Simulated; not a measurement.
Take a crystal in which Mg has been replaced by Sr on all its sites, with the cell rescaled by a rough guess (in some cases also distorted within its space group) and nothing relaxed:

```xyz
4
Lattice="-1.9497 6.0783 3.1925 1.9497 -6.0783 3.1925 1.9497 6.0783 -3.1925" Properties=species:S:1:pos:R:3 pbc="T T T"
Y     1.9497    0.0000    0.9715
Y     0.0000    9.0377    0.0408
Y     0.0000    3.1189    0.0408
Sr    0.0000    0.0000    4.2678
```

The calculation used DFT PBEsol, scalar-relativistic, plane waves, PAW.

Cutoff 420 eV; k points 12×12×12 on the computed 4-atom cell (Γ-centred); Gaussian smearing, width 0.10 eV; no spin polarisation.

Q: What pressure does the cell carry?

A: The pressure is -2.8 GPa (positive in compression), so the cell would contract.

Q: Is it a metal on this mesh?

A: Yes, a band crosses the Fermi level.

Q: What is its energy against the elements in their standard states?

A: +0.228 eV/atom at this unrelaxed geometry, with the elements in the same functional.

Timing: 3 timed runs behind this took 1.7 to 66 s of wall time each, on 1 to 4 threads (processor not recorded). Among them: PBEsol single point, 66 s on one thread. The program was a development build.
